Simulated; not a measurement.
Runs of the program on CuAu. It takes space group R-3m (No. 166, trigonal). The conventional cell has a = 2.886 Å, b = 2.886 Å, c = 12.769 Å, α = 90.00°, β = 90.00°, γ = 120.00°. Au (site symmetry -3m) is surrounded by 6 Cu at 2.70 Å and 6 Au at 2.89 Å. Around Cu (site symmetry -3m) lie 6 Au at 2.70 Å and 6 Cu at 2.89 Å. The cell comes from a database or a generator and needn't be the stable form of this composition.

```csv
task,level,cutoff (eV),pressure (GPa),V0 of scaled cells (Å³/atom),B0 (GPa)
equation of state,r2SCAN,-,-,14.84,153
band structure,PBEsol,273,(a),-,-
band structure,PBE,273,-0.4,-,-
equation of state,PBEsol,-,-,(b),167
```

Alike in all rows: potentials or basis all-electron LAPW, scalar-relativistic; no spin polarisation; cell as given; k mesh 11 × 11 × 11; smearing fermi-dirac 0.05 eV; basis error allowed 0.001 eV/atom.

**Question.** Estimate the missing entries.

**Answer.** (a) -8.1; (b) 14.50.

Caveats: the cell was scaled at fixed shape and fractional positions, which overstates the stiffness of a crystal with free parameters, most of all of layers and chains (some runs).

Wall-clock times with 2 atoms in the input: PBEsol band structure, 71 s; PBE band structure, 75 s; PBEsol equation of state, 7.3 min; r2SCAN equation of state, 8.3 min. They ran on one thread of Intel Xeon at 2.7 GHz. Each time covers all that its run computed. The hosts were shared, so the times are rough. The program was a development build.
